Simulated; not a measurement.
# Structures of BaBiClO2: which is lowest?

Plane-wave DFT with scalar-relativistic PAW potentials, cutoff 420 eV, Γ-centred meshes chosen by cell and gap, Gaussian smearing with energies taken to zero width. Every cell was relaxed (cell and atoms) in a run of its own, within the symmetry of its start. Functional: PBE.

Relaxed structures (starts from databases or built by putting these elements on another compound's sites):
A. I4mm, 5 atoms in the computed cell, a = 4.080 Å, c = 13.779 Å; sites (symmetry × multiplicity) Ba 4mm × 2, Bi 4mm × 2, Cl 4mm × 2, O 2mm. × 4; start: database
B. P4/nmm, 10 atoms in the computed cell, a = 3.902 Å, c = 13.460 Å; sites (symmetry × multiplicity) Ba 4mm × 2, Bi 4mm × 2, Cl -4m2 × 2, O 4mm × 2 + 4mm × 2; start: built
C. P2_1/m, 10 atoms in the computed cell, a = 5.779 Å, b = 6.561 Å, c = 7.783 Å, β = 108.6°; sites (symmetry × multiplicity) Ba m × 2, Bi m × 2, Cl m × 2, O 1 × 4; start: built

Question: Rank them by energy. Could pressure change the order?

Answer:
```csv
structure,group,E − E(lowest) (meV/atom),V (Å³/atom),gap on mesh (eV)
A,I4mm,0.0,22.93,1.69
C,P2_1/m,141,27.97,2.63
B,P4/nmm,436,20.49,0.00
```

A is lowest, 141 meV/atom under C. B is denser by 2.44 Å³/atom, so pressure favours it: ΔE/ΔV, with ΔE in eV and 1 eV/Å³ = 160.2 GPa, gives about 29 GPa for equal enthalpy if both cells were rigid; at such pressures compression changes ΔV much, so this is a scale only. Other structures may lie lower than all of these, and vibrations aren't counted.

Spin-orbit coupling is left out, which matters for the bands of heavy elements. For Tl, Pb and Bi spin-orbit coupling shifts energies too.

Time and hardware: 3 timed runs behind this (PBE cell relaxation; inputs of 5 to 10 atoms) took 65 s to 6.7 min of wall time each, on 1 to 4 threads of various Arm Neoverse and Intel Xeon processors. Launch command of the longest: `dft run input.yaml --threads 1 --pin off --max-ram 2560MiB --backend cpu --events-out ev --progress --plain --runs-dir out`. The hosts were shared, so the times are rough. The program was a development build.
